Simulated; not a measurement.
Compressing MnAlGe: a fit and a missing row

MnAlGe, P4/nmm, a = 3.889 Å, c = 5.915 Å. The structure is a COD entry; whether it is the stable form wasn't checked. The program: PBE, PAW, 420 eV, Γ-centred 10×10×6 mesh on 6 atoms, Gaussian smearing 0.10 eV; collinear spin, largest moment 1.9 μB. Shape and atoms are relaxed at each volume; pressure is positive in compression.

```tsv
V (Å³/atom)	P (GPa)
13.119	20.81
13.566	?
14.013	8.64
14.460	3.95
14.907	0.03
15.355	-3.18
15.802	-5.78
16.398	-8.48
```

Task: Take V0 = 14.907 Å³/atom, count pressures from its P0 = 0.03 GPa, fit the third-order Birch–Murnaghan form to the other rows, and predict the missing pressure.

Result: With the Eulerian strain f = ½[(V0/V)^(2/3) − 1] and y = (P − P0)/[3f(1 + 2f)^(5/2)], the form is the line y = B0 + 1.5 B0 (B0′ − 4) f. Rows (f, y): 0.04446, 125.9; 0.02105, 123.0; 0.01025, 121.2; -0.00977, 115.1; -0.01906, 112.0; -0.03079, 108.0. Means f = 0.002690, y = 117.53; Σ(Δf)² = 0.003888, ΣΔfΔy = 0.9474; the slope is their ratio. y = 116.9 + 243.7 f GPa, so B0 = 116.9 GPa and B0′ = 4 + 2 × (243.7)/(3 × 116.9) = 5.39. At V = 13.566, f = 0.03243, y = 124.80 and P = 14.24 GPa. The run gave 14.22 GPa, so the fit is 0.02 GPa too high, within the rms miss on the fitted rows (0.14 GPa). Note that the largest moment runs from 1.71 to 2.29 μB along the series.

The largest moment runs from 1.71 to 2.29 μB along the series, so B0 and B0′ hold the change of the moment too.

Only parallel moments were tried here.

Wall-clock times with 6 atoms in the input, where recorded: PBE fixed-volume relaxation (7 runs), 45 to 94 s each on one thread (processor not recorded); PBE cell relaxation, 6.4 min on one thread of Intel Xeon at 2.5 GHz (Skylake/Cascade Lake). The times give a sense of scale, and aren't a controlled comparison. Some hosts were shared with other jobs. The program was a development build.
